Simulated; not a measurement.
**SnP: convergence with the PAW cutoff**

One table from this session's results is given with a row withheld; the runs are named, their logs left out.

Computed with an electronic-structure code (DFT, PBE, PAW with the program's default frozen-core files, scalar-relativistic, unless a step's input says otherwise).

## The starting structure

It takes space group I4mm (No. 107, tetragonal). The conventional cell has a = 3.831 Å, b = 3.831 Å, c = 5.963 Å, α = 90.00°, β = 90.00°, γ = 90.00°. Sn (site symmetry 4mm) is surrounded by 5 P at 2.55 to 2.74 Å. Around P (site symmetry 4mm) lie 5 Sn at 2.55 to 2.74 Å.

As a file:

```xyz
2
Lattice="-1.9155 1.9155 2.9815 1.9155 -1.9155 2.9815 1.9155 1.9155 -2.9815" Properties=species:S:1:pos:R:3 pbc="T T T"
Sn    0.0000    0.0000    0.0000
P     0.0000    0.0000    2.5522
```

The geometry is a database entry used as it stands. It may stem from high pressure or temperature, or be incomplete, so it serves as a test cell.

Atoms are numbered in the order of the input: Sn1, P2.

Set-up of the first run:

input.yaml reads:

```yaml
crystal:
  lattice:
    - [-1.9155, 1.9155, 2.9815]
    - [1.9155, -1.9155, 2.9815]
    - [1.9155, 1.9155, -2.9815]
  atoms:
    - { symbol: Sn, position: [0.0, 0.0, 0.0] }
    - { symbol: P, position: [0.428, 0.428, 0.0] }
kpoints:
  mp_grid: { grid: [11, 11, 13] }
scf:
  occupations: { method: fermi_dirac, width: 0.05 }
hamiltonian:
  xc: pbe
  pseudopotentials: { kind: paw }
output:
  forces: true
  stress: true
  eigenvalues: true
  efg: { contact_densities: true }
basis:
  ecutwfc: 150
```

Among the steps run: With PAW files, cutoff 150 eV; With PAW files, cutoff 250 eV; With PAW files, cutoff 350 eV; With PAW files, cutoff 500 eV; With PAW files, cutoff 600 eV.

One table of the session follows, with a row left open; its other results are not shown here.

| cutoff (eV) | pressure (GPa) | largest force (eV/Å) |
| --- | --- | --- |
| 150 | 10.08 | 0.862 |
| 250 | ? | ? |
| 350 | 3.31 | 0.392 |
| 500 | 3.24 | 0.391 |
| 600 | 3.24 | 0.391 |

**Question.** Estimate the row for cutoff (eV) = 250.

Worked estimate for «pressure (GPa)». A straight line through the neighbours (150, 10.08) and (350, 3.31) gives 10.08 + (3.31 − 10.08) × (250 − 150) / (350 − 150) = 6.70; a parabola fitted to 3 rows on both sides gives 5.74.

The run gave: pressure (GPa): 3.74; largest force (eV/Å): 0.402. In «pressure (GPa)» the line misses by +2.96 and the parabola by +2.00.

Energies are those extrapolated to zero smearing.

Limits of these values: Warnings in the runs' records: gradients without spin orbit, symmetry narrowed by mesh, cutoff below recommended, efg cores unanswered.

Time and hardware: 5 timed runs behind this (inputs of 2 atoms) took 17 to 85 s of wall time each (median 34 s), on one thread (processor not recorded). The program was a development build.
